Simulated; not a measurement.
**Zr$_{2}$SN$_{2}$, one cell by several methods**

```
CELL_PARAMETERS angstrom
3.60500 0.00000 0.00000
-1.80250 3.12202 0.00000
0.00000 0.00000 6.41200
ATOMIC_POSITIONS crystal
Zr 0.66667 0.33333 0.27930
Zr 0.33333 0.66667 0.72070
S 0.00000 0.00000 0.00000
N 0.66667 0.33333 0.62870
N 0.33333 0.66667 0.37130
```

Atoms are numbered in the order listed.

The cell comes from COD entry 4124522, which wasn't checked; take it as a given geometry.

All numbers are computed: DFT, PBE, PAW with the program's default frozen-core files, scalar-relativistic; DFT, PBE, all-electron PAW with datasets made for the crystal, scalar-relativistic; DFT, PBE, all-electron LAPW, scalar-relativistic.

For PAW: a Γ-centred 6×6×3 k mesh, Fermi–Dirac smearing of 0.01 eV, cutoff 420 eV, no spin polarisation. The crystal-made all-electron datasets (AE datasets) take a cutoff of 340 eV at this cell. LAPW targets a basis error of 0.5 meV/atom. The runs share mesh, smearing and spin set-up. Plane-wave (PAW) pressures include the program's estimate of the Pulay term.

Stress and pressure are positive in compression.

Levels count from the top of the valence band.

| quantity | PAW | AE datasets | LAPW |
| --- | --- | --- | --- |
| pressure (GPa) | -0.62 | -0.61 | -0.61 |
| stress xx (GPa) | -0.96 | -0.95 | -0.95 |
| stress zz (GPa) | 0.05 | 0.07 | 0.07 |
| force on Zr1, z (eV/Å) | 2.451 | 2.450 | 2.450 |
| force on N4, z (eV/Å) | 0.998 | 0.997 | 0.997 |
| band gap (eV) | 0.825 | 0.824 | 0.824 |
| highest filled level at H (eV) | -1.137 | -1.136 | -1.136 |
| lowest empty level at H (eV) | 1.440 | 1.441 | 1.441 |
| highest filled level at K (eV) | -1.087 | -1.086 | -1.086 |
| lowest empty level at K (eV) | 0.825 | 0.824 | 0.824 |
| highest filled level at L (eV) | -0.987 | -0.986 | -0.986 |
| lowest empty level at L (eV) | 2.368 | 2.369 | 2.369 |

PAW's pressure differs from the LAPW value by about 0.01 GPa or less. Datasets made for the crystal and LAPW share parts of one code, so their agreement isn't an independent check.

Time and hardware: 3 timed runs behind this (inputs of 5 atoms) took 18 to 41 s of wall time each, on 2 threads (processor not recorded). The program was a development build.
